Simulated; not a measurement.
Runs of the program on YSb. It takes space group Fm-3m (No. 225, cubic). The conventional cell has a = 6.190 Å, b = 6.190 Å, c = 6.190 Å, α = 90.00°, β = 90.00°, γ = 90.00°. Sb (site symmetry m-3m) has 6 Y at 3.10 Å as nearest neighbours. Y (site symmetry m-3m) is surrounded by 6 Sb at 3.10 Å.

```csv
task,potentials or basis,spin,cell,k mesh,cutoff (eV),basis error allowed,pressure (GPa)
relaxation of cell and atoms,"all-electron LAPW, scalar-relativistic",off,relaxed,8 × 8 × 8,-,0.001 eV/atom,0.0
relaxation of cell and atoms,"all-electron LAPW, scalar-relativistic",off,relaxed to 20 GPa,8 × 8 × 8,-,0.001 eV/atom,20.0
band structure,"all-electron LAPW, scalar-relativistic",off,as given,6 × 6 × 6,182,0.001 eV/atom,-2.1
band structure,"all-electron LAPW, inner shells corrected to Dirac's equation",off,as given,8 × 8 × 8,182,0.001 eV/atom,-2.1
relaxation of cell and atoms,"all-electron LAPW, scalar-relativistic",off,relaxed to 30 GPa,8 × 8 × 8,-,0.001 eV/atom,30.0
band structure,"all-electron LAPW, relativistic spinors","SOC, no magnetisation",as given,6 × 6 × 6,184,0.001 eV/atom,-2.2
band structure,all-electron PAW datasets made for the crystal,off,as given,8 × 8 × 8,240,-,-2.1
band structure,"all-electron LAPW, scalar-relativistic",off,as given,8 × 8 × 8,182,0.001 eV/atom,-2.1
band structure,"all-electron LAPW, non-relativistic",off,as given,8 × 8 × 8,183,0.001 eV/atom,(a)
relaxation of cell and atoms,"all-electron LAPW, scalar-relativistic",off,relaxed to 10 GPa,8 × 8 × 8,-,0.001 eV/atom,10.0
relaxation of cell and atoms,"all-electron LAPW, scalar-relativistic",off,relaxed to 5 GPa,8 × 8 × 8,-,0.001 eV/atom,5.0
```

Alike in all rows: level PBEsol; smearing fermi-dirac 0.05 eV.

**Question.** Estimate the missing entries.

**Answer.** (a) -1.2.

Caveats: the k mesh is thin for a metal, which can move the energy by tens of meV per atom (some runs); relativity is left out, which matters for the heavier elements (some runs).

The runs don't all hold the same shells in valence.

Wall times with 2 atoms in the input: PBEsol band structure (5 runs), 11 to 14 s each; PBEsol cell relaxation (5 runs), 27 to 32 s each; PBEsol band structure with spin-orbit coupling, 92 s. They ran on one thread of Arm Neoverse V2. Launch command: `dft run input.yaml --threads 1 --pin off --max-ram 3072MiB --backend cpu --events-out ev --progress --plain --runs-dir out`. The times give a sense of scale, and aren't a controlled comparison. The hosts were shared, and the program was a development build.
